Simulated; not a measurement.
# C (Fd-3m): notebook

Aim: see how the results for C move with the level of theory and the settings. Levels: exchange-only PBE, PBE. Tasks: band structure, single point, equation of state.

Program: an electronic-structure code. These are calculated values, not measurements. Logs are shortened: lines on timing, memory, paths and dates and some standing lists are left out, and cuts for length are marked.

**Experimental background.**

From “Equation of state of cubic boron nitride at high pressures and temperatures”, 2007, arxiv:cond-mat/0702656, for a bulk crystal of C: bulk modulus 442 ± 5 GPa.

The runs below are set against these values where they give the same quantity.

## 1. The crystal as given

Symmetry: Fd-3m, No. 227, cubic system. Conventional cell: a = 3.567 Å, b = 3.567 Å, c = 3.567 Å, α = 90.00°, β = 90.00°, γ = 90.00°. C (site symmetry -43m) is surrounded by 4 C at 1.54 Å.

This isn't the form of C at room conditions, which is graphite.

## 2. Band structure, exchange-only PBE

Input file input.yaml:

```yaml
crystal:
  lattice:
    - [0.0, 1.78337, 1.78337]
    - [1.78337, 0.0, 1.78337]
    - [1.78337, 1.78337, 0.0]
  atoms:
    - { symbol: C, position: [0.75, 0.75, 0.75] }
    - { symbol: C, position: [0.5, 0.5, 0.5] }
hamiltonian:
  xc: { exchange: pbe, correlation: none }
  pseudopotentials: { kind: paw }
kpoints:
  mp_grid: { grid: [13, 13, 13] }
  band_path:
    path:
      - [[0.0, 0.0, 0.0], [0.5, 0.0, 0.5], [0.5, 0.25, 0.75], [0.375, 0.375, 0.75], [0.0, 0.0, 0.0], [0.5, 0.5, 0.5], [0.625, 0.25, 0.625], [0.5, 0.25, 0.75], [0.5, 0.5, 0.5], [0.375, 0.375, 0.75]]
      - [[0.625, 0.25, 0.625], [0.5, 0.0, 0.5]]
    npoints: 14
scf:
  occupations: { method: fermi_dirac, width: 0.05 }
  n_extra_bands: 6
output:
  forces: true
  stress: true
  eigenvalues: true
  fatbands: true
  write_density: true
  write_potential: true
  elf: true
  volumetric_format: npy
```

Potentials or basis: built-in PAW.

Started as:

```console
> dft run input.yaml --threads 2 --pin off --max-ram 5120MiB --backend cpu --events-out ev --progress --plain --runs-dir out
```

Standard output:

```text
Warning: RAYON_NUM_THREADS=2 ignored (pool sized by the plan → 2); use --threads N
scf.n_extra_bands = 6 over 4 filled bands (N_el = 8.0): the run solves 10 bands
Engine: dft, x86_64-unknown-linux-gnu
Pseudopotentials: kind: paw
Pseudopotential: C, paw, valence charge 4, recommended cutoff 420 eV (normal), C.paw
Functional definition: unnamed
  exchange = pbe_x
  correlation = 0
Crystal: 2 atoms, lattice volume = 11.344 Å³
Basis set: ecut = 420 eV, 229 PW (Γ), exchange–correlation on 36×36×36 points (8 copies of the dense FFT grid, shifted against one another)
Bands: 10, of which v1, the nominal top of the filled ones, is band 4 counted from 1 (3 counted from 0)
Symmetry: 48 space group operations
Space group: Fd-3m (ITA 227), of the structure as read, at distance tolerance 2.2e-5 Å
k-points: 84 of 2197
Non-local potential: C, projectors of the file, l = 0: 2, l = 1: 2, l = 2: 1
PAW form: soft (Blöchl's): semilocal exchange-correlation on the pseudo side does not see the compensation charge
PAW frozen core: C, regenerated for the run's functional, and the local potential with it (the file was generated under x = pbe(κ = 0.804, μ = 0.2195149727645171), c = pbe(β = 0.06672455060314922))
PAW one-centre angular grid: C, 110 points (default); XC on 64 Gauss nodes
Initial density: superposition of atomic densities (neutral atoms: chi_scale 0, normalization atom), corrected by the library's trained network
Initial wavefunctions: pseudopotential atomic-orbital guess
Functional: x = pbe(κ = 0.804, μ = 0.2195149727645171), c = none
SCF iter   1: F=—  HF=-489.549041 eV  |F-HF|=—  |Δ(HF+E_count)|=         —  Δρ=1.50e-2  dr2=1.92e-2  ethr=1.77e-3  ⟨swp⟩=4.9  Hψ=4946  notcnv=0  defer=4
preconditioner: auto → none  [insulator: Δε(μ)=4.568 eV  Ē_g=23.302 eV  σ=0.050 eV  W_gap=1.00  n_scr=0 (ndim 8)  ℏωp=31.2 eV  f_vac=0.000  D(μ)=0.00/eV (n_scr^D=0)  ε∞_Penn≈2.8]
SCF iter   2: F=—  HF=-489.542004 eV  |F-HF|=—  |Δ(HF+E_count)|=   7.04e-3  Δρ=6.41e-3  dr2=3.64e-3  ethr=2.40e-4  ⟨swp⟩=2.0  Hψ=1806  notcnv=0  defer=148
SCF iter   3: F=—  HF=-489.540529 eV  |F-HF|=—  |Δ(HF+E_count)|=   1.47e-3  Δρ=3.19e-4  dr2=3.70e-6  ethr=4.55e-5  ⟨swp⟩=2.7  Hψ=1352  notcnv=0  defer=148
SCF iter   4: F=—  HF=-489.540532 eV  |F-HF|=—  |Δ(HF+E_count)|=   2.39e-6  Δρ=5.10e-5  dr2=2.64e-7  ethr=4.63e-8  ⟨swp⟩=2.2  Hψ=991  notcnv=0  defer=148
iter 5 did not close the SCF: its close was put off for the readings that it lacked (scf_convergence_deferred on its scf_iter line)
SCF iter   5: F=-489.540532 eV  HF=-489.540532 eV  |F-HF|=2.08e-10  |Δ(HF+E_count)|=   3.70e-8  Δρ=3.06e-6  dr2=8.49e-10  ethr=3.30e-9  ⟨swp⟩=2.7  Hψ=1024  notcnv=0  defer=148
SCF iter   6: F=-489.540532 eV  HF=-489.540532 eV  |F-HF|=1.82e-12  |Δ(HF+E_count)|=  3.06e-10  Δρ=1.31e-7  dr2=9.65e-13  ethr=1.06e-11  ⟨swp⟩=7.2  Hψ=4402  notcnv=0
SCF 1 converged in 6 iterations: F = -489.540532 eV  dr2 = 9.65e-13
NSCF: frozen V_eff on 142 k-points
SCF converged after 6 iterations
Free energy (F): -489.540532 eV
Harris-Foulkes:  -489.540532 eV  (|F-HF|=1.82e-12)
Internal energy: -489.540532 eV  (E = F + TS)
E sigma→0 (E₀):  -489.540532 eV
Fermi energy:    17.040307 eV
--- Per-component energies (eV) ---
  E_band       = 47.852764
  E_kinetic    = 186.076124
  E_local      = -125.522709  (includes V_loc(G=0)·N_el)
  E_nonlocal   = 54.392588
  E_hartree    = 27.806497
  E_xc         = -87.740970
  E_vxc        = -109.424711  (∫ρ·V_xc dr)
  E_paw        = -196.597257  (= ΣΔE_a)
  E_vpaw       = -13.281533  (= ΣTr[D̂ρ^β])
  E_aug_tail   = 0.000019  (compensation charges beyond the density's cutoff)
  E_ewald      = -347.961363
  E_core_change = 0.006540  (= ΣΔE_core)
  E_smearing   = -0.000000  (= −TS)
  E_closure    = -0.000000  (closes the sum)
  Σ components = -489.540532   (vs F -489.540532, Δ=0.00e0)
--- Forces (eV/Å), atoms counted from 1 ---
  atom   1  C      0.00000000     0.00000000    -0.00000000
  atom   2  C      0.00000000    -0.00000000     0.00000000
  max |Σ_I F_I| component: 9.25e-17 eV/Å
--- Stress (GPa, compression-positive) ---
       31.839153       0.000000      -0.000000
        0.000000      31.839153       0.000000
       -0.000000       0.000000      31.839153
  P = ⅓ Tr σ = 31.8392 GPa (318.392 kbar)
--- Band table (eV; the first three rows and the last of 84) ---
  k-point 0: bands = ["-6.4044", "14.8264", "14.8264", "14.8264", "20.5426", "20.5426", "20.5426", "28.2332", "34.7656", "41.6503"]
  k-point 1: bands = ["-6.2420", "13.7905", "14.5542", "14.5542", "20.8993", "20.8993", "21.1614", "28.3738", "35.0229", "39.7989"]
  k-point 2: bands = ["-5.7564", "11.5688", "13.9364", "13.9364", "21.7140", "21.7140", "22.1895", "28.7873", "35.5928", "38.2366"]
  k-point 83: bands = ["2.1780", "3.6103", "6.3832", "7.3428", "25.3440", "25.3479", "26.9974", "28.3058", "35.4109", "37.1087"]
```

It took 1.4 s on 2 threads of Intel Xeon Platinum 8259CL at 2.50GHz (Skylake/Cascade Lake), shared host; peak memory 0.5 GiB.

Results:

```
Free energy             : -489.5405 eV
Pressure                : 31.8 GPa
Band gap on the k mesh  : 4.49 eV, indirect (least direct gap 5.72 eV)
Band gap along the path : 4.46 eV, indirect (least direct gap 5.72 eV)
```

Levels at the corners of the path, in eV from the valence-band top:
| point | band 2 | band 3 | band 4 | band 5 | band 6 | band 7 |
| --- | --- | --- | --- | --- | --- | --- |
| Γ | 0.00 | 0.00 | 0.00 | 5.72 | 5.72 | 5.72 |
| X | -12.61 | -6.20 | -6.20 | 5.16 | 5.16 | 16.76 |
| W | -11.86 | -8.12 | -8.12 | 10.92 | 10.92 | 12.39 |
| K | -11.59 | -9.09 | -5.28 | 6.05 | 10.98 | 14.38 |
| Γ | 0.00 | 0.00 | 0.00 | 5.72 | 5.72 | 5.72 |
| L | -13.13 | -2.77 | -2.77 | 8.63 | 8.63 | 9.02 |
| U | -11.59 | -9.09 | -5.28 | 6.05 | 10.98 | 14.38 |
| W | -11.86 | -8.12 | -8.12 | 10.92 | 10.92 | 12.39 |
| L | -13.13 | -2.77 | -2.77 | 8.63 | 8.63 | 9.02 |
| K | -11.59 | -9.09 | -5.28 | 6.05 | 10.98 | 14.38 |
| U | -11.59 | -9.09 | -5.28 | 6.05 | 10.98 | 14.38 |
| X | -12.61 | -6.20 | -6.20 | 5.16 | 5.16 | 16.76 |

Caveat: the pressure on the cell as given is tens of GPa; the pressure holds a Pulay correction of +1.1 GPa for the finite cutoff; the PAW data sets come from PBE, with cores solved anew for the run's functional, which leaves a small shift of forces and pressure.

## 3. Band structure, PBE

Changes to input.yaml since step 2:

```diff
@@ -9,4 +9,4 @@
 hamiltonian:
-  xc: { exchange: pbe, correlation: none }
-  pseudopotentials: { kind: paw }
+  xc: pbe
+  pseudopotentials: { kind: paw, partial_waves: polarizable }
 kpoints:
@@ -25,6 +25,2 @@
   eigenvalues: true
-  fatbands: true
-  write_density: true
-  write_potential: true
-  elf: true
-  volumetric_format: npy
+  fatbands: false
```

Potentials or basis: built-in PAW polarizable.

Started as:

```console
> dft run input.yaml --threads 2 --pin off --max-ram 5120MiB --backend cpu --events-out ev --progress --plain --runs-dir out
```

Run time: 1.3 s. Hardware: 2 threads of Intel Xeon Platinum 8259CL at 2.50GHz (Skylake/Cascade Lake), shared host; peak memory 0.5 GiB.

Results (log left out):

```yaml
Free_energy: -501.6155 eV
Pressure: 1.8 GPa
Band_gap_on_the_k_mesh: 4.15 eV, indirect (least direct gap 5.59 eV)
Band_gap_along_the_path: 4.14 eV, indirect (least direct gap 5.59 eV)
```

Levels at the corners of the path, in eV from the valence-band top:
| point | band 1 | band 2 | band 3 | band 4 | band 5 | band 6 | band 7 | band 8 |
| --- | --- | --- | --- | --- | --- | --- | --- | --- |
| Γ | -21.48 | 0.00 | 0.00 | 0.00 | 5.59 | 5.59 | 5.59 | 13.28 |
| X | -12.77 | -12.77 | -6.31 | -6.31 | 4.77 | 4.77 | 16.80 | 16.80 |
| W | -11.98 | -11.98 | -8.33 | -8.33 | 10.62 | 10.62 | 12.30 | 12.30 |
| K | -12.98 | -11.74 | -9.32 | -5.37 | 5.68 | 10.74 | 14.36 | 15.61 |
| Γ | -21.48 | 0.00 | 0.00 | 0.00 | 5.59 | 5.59 | 5.59 | 13.28 |
| L | -15.70 | -13.38 | -2.81 | -2.81 | 8.47 | 8.47 | 8.83 | 15.68 |
| U | -12.98 | -11.74 | -9.32 | -5.37 | 5.68 | 10.74 | 14.36 | 15.61 |
| W | -11.98 | -11.98 | -8.33 | -8.33 | 10.62 | 10.62 | 12.30 | 12.30 |
| L | -15.70 | -13.38 | -2.81 | -2.81 | 8.47 | 8.47 | 8.83 | 15.68 |
| K | -12.98 | -11.74 | -9.32 | -5.37 | 5.68 | 10.74 | 14.36 | 15.61 |
| U | -12.98 | -11.74 | -9.32 | -5.37 | 5.68 | 10.74 | 14.36 | 15.61 |
| X | -12.77 | -12.77 | -6.31 | -6.31 | 4.77 | 4.77 | 16.80 | 16.80 |

Caveat: the pressure holds a Pulay correction of +1.0 GPa for the finite cutoff.

## 4. Single point, PBE, 5.33 Å³/atom (volume scaled by 0.94)

Input file input.yaml:

```yaml
crystal:
  lattice:
    - [0.0, 1.7469644787, 1.7469644787]
    - [1.7469644787, 0.0, 1.7469644787]
    - [1.7469644787, 1.7469644787, 0.0]
  atoms:
    - { symbol: C, position: [0.75, 0.75, 0.75] }
    - { symbol: C, position: [0.5, 0.5, 0.5] }
hamiltonian:
  xc: pbe
  pseudopotentials: { kind: paw, accuracy: stringent }
kpoints:
  mp_grid: { grid: [13, 13, 13] }
scf:
  occupations: { method: fermi_dirac, width: 0.05 }
output:
  forces: true
  stress: true
  eigenvalues: true
```

Potentials or basis: SSSP precision PAW.

Started as:

```console
> dft run input.yaml --threads 2 --pin off --max-ram 5120MiB --backend cpu --events-out ev --progress --plain --runs-dir out
```

Run time: 0.86 s. Hardware: 2 threads of Intel Xeon Platinum 8259CL at 2.50GHz (Skylake/Cascade Lake), shared host; peak memory 0.51 GiB.

Results (log left out):

```
Free energy            : -501.5206 eV
Pressure               : 32.9 GPa
Band gap on the k mesh : 4.30 eV, indirect (least direct gap 5.78 eV)
```

Caveat: odd divisions of the mesh miss points on the zone boundary, where band edges often lie, so the gap on the mesh can be too wide.

[end of part 1 of 2]
